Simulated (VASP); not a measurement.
WO3:

```
CELL_PARAMETERS angstrom
3.80620 0.00000 0.00000
0.00000 3.80620 0.00000
0.00000 0.00000 3.80620
ATOMIC_POSITIONS crystal
W 0.00000 0.00000 0.00000
O 0.50000 0.00000 0.00000
O 0.00000 0.50000 0.00000
O 0.00000 0.00000 0.50000
```

The cell comes from a database or a generator and needn't be the stable form of this composition.

Program: VASP 6.6.1. Alike in all runs: level LDA; potentials or basis VASP PAW LDA potentials, release 64 (W_sv, O); no spin polarisation; cell as given; k mesh 7 × 7 × 7; cutoff (eV) 520; smearing gaussian 0.02 eV. Hardware: 1 thread of Intel(R) Xeon(R) Platinum 8375C CPU @ 2.90GHz (Ice Lake), with other jobs on the host.

**Question.** Order these runs on this cell by their wall time, lowest first.
A. task electron localisation function
B. task Born charges and dielectric tensor
C. task density of states; k mesh for the DOS 11 × 11 × 11; occupations for the DOS tetrahedron

**Answer.** A (12 s), C (53 s), B (350 s).

Caveats: spin-orbit coupling is left out, which moves the levels of the heavy elements (some runs); an odd mesh through Γ misses points on the zone boundary, where band edges often lie (some runs); the gap is small at this level, which inflates the dielectric constant (some runs); some modes are imaginary (some runs).
